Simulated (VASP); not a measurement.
The system is BiRh.

```
Bi Rh
1.0
     4.09400    0.00000    0.00000
    -2.04700    3.54551    0.00000
     0.00000    0.00000    5.66300
Bi Rh
2 2
Cartesian
  0.0000 2.3637 1.4158
  2.0470 1.1818 4.2473
  0.0000 0.0000 0.0000
  0.0000 0.0000 2.8315
```

- Program: VASP 6.6.1
- Task: relaxation of cell and atoms
- Functional: r2SCAN
- Potentials or basis: VASP PAW PBE potentials, release 64 (Bi_d, Rh_pv)
- Cutoff: 600 eV
- k mesh: 12 × 12 × 7
- Occupations: methfessel-paxton, width 0.1 eV
- Spin: no spin polarisation

At the start: pressure 3.5 GPa; volume 20.55 Å³/atom.

Q: How do energy, volume and symmetry change on relaxing?

A: Over 8 steps the energy falls by 5.8 meV/atom and the volume is 21.08 Å³/atom (+2.6 %); space group P6_3/mmc (No. 194, to 0.05 Å).

The path:
| step | energy change (eV) | largest force (eV/Å) | pressure (GPa) | volume (Å³) |
| --- | --- | --- | --- | --- |
| 1 | 0.0000 | 0.0000 | 3.51 | 82.20 |
| 2 | 0.0248 | 0.0000 | -4.45 | 87.67 |
| 3 | -0.0230 | 0.0000 | -0.04 | 84.38 |
| 4 | -0.0230 | 0.0000 | 0.01 | 84.33 |
| 5 | -0.0233 | 0.0000 | 0.03 | 84.33 |
| 6 | -0.0234 | 0.0000 | 0.06 | 84.33 |
| 7 | -0.0233 | 0.0000 | 0.05 | 84.34 |
| 8 | -0.0234 | 0.0000 | 0.04 | 84.33 |

Final structure:
```cif
data_structure
_symmetry_space_group_name_H-M 'P 1'
_symmetry_Int_Tables_number 1
_cell_length_a 4.1364
_cell_length_b 4.1364
_cell_length_c 5.6915
_cell_angle_alpha 90.000
_cell_angle_beta 90.000
_cell_angle_gamma 120.000
_cell_volume 84.33
loop_
_atom_site_label
_atom_site_type_symbol
_atom_site_fract_x
_atom_site_fract_y
_atom_site_fract_z
_atom_site_occupancy
Bi1 Bi 0.33333 0.66667 0.25000 1
Bi2 Bi 0.66667 0.33333 0.75000 1
Rh1 Rh 0.00000 0.00000 0.00000 1
Rh2 Rh 0.00000 0.00000 0.50000 1
```

Caveat: the PAW data sets were made with another functional, which shifts forces and pressure a little.

The r2SCAN cell relaxation behind this (4 atoms in its input) took 63 min of wall time on one MPI rank of AMD EPYC 9R45 (Zen 5). Command: `mpirun -np 1 vasp_std > vasp.out`. The host was shared with other jobs.
